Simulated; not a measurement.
## ZrS2 (P-3m1), ideal shear of a crystal plane

Theory: DFT PBE, scalar-relativistic, plane waves, PAW. Settings: plane waves to 420 eV, k-mesh 7×4×2 (Γ-centred), Gaussian smearing 0.05 eV. No spin polarisation. Energies are free energies at this smearing, counted from the undisturbed cell; pressure is positive in compression.

The undisturbed cell (relaxed at this level):

```xyz
12
Lattice="1.8427 -3.1916 0.0000 0.0000 0.0000 -6.7595 11.0561 6.3833 0.0000" Properties=species:S:1:pos:R:3 pbc="T T T"
Zr   10.5956    6.1174    0.0000
Zr    3.2249   -0.2659    0.0000
Zr    5.0676    2.9258    0.0000
Zr    8.7530    2.9258    0.0000
S     1.3822   -1.3297   -5.3112
S     3.2249    1.8619   -5.3112
S     6.9103    1.8619   -5.3112
S     8.7530    5.0535   -5.3112
S     1.3822    0.7980   -1.4482
S     5.0676    0.7980   -1.4482
S     6.9103    3.9896   -1.4482
S    10.5956    3.9896   -1.4482
```

The cell holds layers and no dispersion correction was added, so their binding is poorly described.

The cut lies on the cell's a–b face, a (1 0 0) plane (indices in the standard cell, whose axes needn't be the Cartesian ones shown) of area 24.91 Å², between layers 1.06 Å apart. Vector c is tilted by f times 1·a + 0·b (length 3.685 Å) with the atoms' Cartesian places fixed: one unrelaxed fault a cell. The traction is dγ/du, the slope of γ against the slip u in Å. Some rows repeat others by symmetry and weren't run.

| f | γ (mJ/m²) | traction (GPa) |
| --- | --- | --- |
| 0.0000 | 0 | 0.0 |
| 0.1000 | 191 | 10.9 |
| 0.2000 | 863 | 26.1 |
| 0.3000 | 2075 | 37.8 |
| 0.4000 | 3409 | 30.2 |
| 0.5000 | 4013 | 0.0 |
| 0.6000 | 3409 | -30.2 |
| 0.7000 | 2075 | -37.8 |
| 0.8000 | 863 | -26.1 |
| 0.9000 | 191 | -10.9 |

Question: Read off the first barrier and the stress needed to climb it, and compare with Frenkel's sinusoid.

Answer: The first sampled maximum lies at f = 0.500, a slip of 1.84 Å, with γ ≈ 4013 mJ/m², which stands in for the unstable fault energy γ_us, and the steepest sampled slope before it is 37.8 GPa. A sinusoid γ = γ_us sin²(πu/λ) with its maximum there has λ = 3.69 Å and a largest slope πγ_us/λ = 34.2 GPa (1 mJ/m² per Å = 0.01 GPa). The stand-in is too high: the stress and forces give a traction of 132.1 GPa across the line at this point, so it is no saddle, and slip that bends off the line crosses lower.

Question: Is there a metastable fault on this line?

Answer: Apart from points where γ returns to about zero, no local minimum shows among the samples, so at this sampling the line offers no fault for a dislocation to split on; a fault can still lie off the line.

The cut is rigid; relaxing the faces lowers these energies and usually the stresses.

Cost: 6 runs of about 3.4 core-minutes in all, on Intel Xeon Platinum 8124M (Skylake/Cascade Lake) (shared hosts).